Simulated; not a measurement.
BaSn5:

```
Ba Sn
1.0
     5.38735    0.00000    0.00000
    -2.69367    4.66558    0.00000
     0.00000    0.00000    7.31306
Ba Sn
1 5
Direct
  0.00000 0.00000 0.50000
  0.33333 0.66667 0.79599
  0.33333 0.66667 0.20401
  0.66667 0.33333 0.20401
  0.00000 0.00000 0.00000
  0.66667 0.33333 0.79599
```

The cell is a database's computed one.

```yaml
Program: an electronic-structure code
Task: relaxation of cell and atoms
Functional: BLYP
Potentials_or_basis: built-in PAW
Cutoff: "420 eV (not typed: the program's choice for these potentials)"
k_mesh: 6 × 6 × 4
Occupations: fermi-dirac, width 0.05 eV
Spin: no spin polarisation
```

At the start: volume 30.64 Å³/atom.

Problem. Where does the relaxation end?

Solution. It ends after 5 steps and the volume is 33.89 Å³/atom (+10.6 %); space group P6/mmm (No. 191, to 0.05 Å).

The path:
```
step  energy change (eV)  largest force (eV/Å)  volume (Å³)
   1              0.0000                0.1514       183.81
   2             -0.2493                0.1150       204.16
   3             -0.2562                0.0108       203.73
   4             -0.2564                0.0005       203.36
   5             -0.2584                0.0001       203.36
```

Final structure:
```cif
data_structure
_symmetry_space_group_name_H-M 'P 1'
_symmetry_Int_Tables_number 1
_cell_length_a 5.6247
_cell_length_b 5.6247
_cell_length_c 7.4224
_cell_angle_alpha 90.000
_cell_angle_beta 90.000
_cell_angle_gamma 120.000
_cell_volume 203.36
loop_
_atom_site_label
_atom_site_type_symbol
_atom_site_fract_x
_atom_site_fract_y
_atom_site_fract_z
_atom_site_occupancy
Ba1 Ba 0.00000 0.00000 0.50000 1
Sn1 Sn 0.33333 0.66667 0.79579 1
Sn2 Sn 0.33333 0.66667 0.20421 1
Sn3 Sn 0.66667 0.33333 0.20421 1
Sn4 Sn 0.00000 0.00000 0.00000 1
Sn5 Sn 0.66667 0.33333 0.79579 1
```

Caveat: the plane-wave basis is chosen anew once the cell has moved, so the energies of steps on either side of that aren't comparable; the PAW data sets come from PBE, with cores solved anew for the run's functional, which leaves a small shift of forces and pressure.

The BLYP cell relaxation behind this (6 atoms in its input) took 36 s on 2 threads of Arm Neoverse V2, with a peak memory of 0.57 GiB. The command was `dft run input.yaml --threads 2 --pin off --max-ram 5632MiB --backend cpu --events-out ev --progress --plain --runs-dir out`. The host was shared, so the time is rough. The program was a development build.
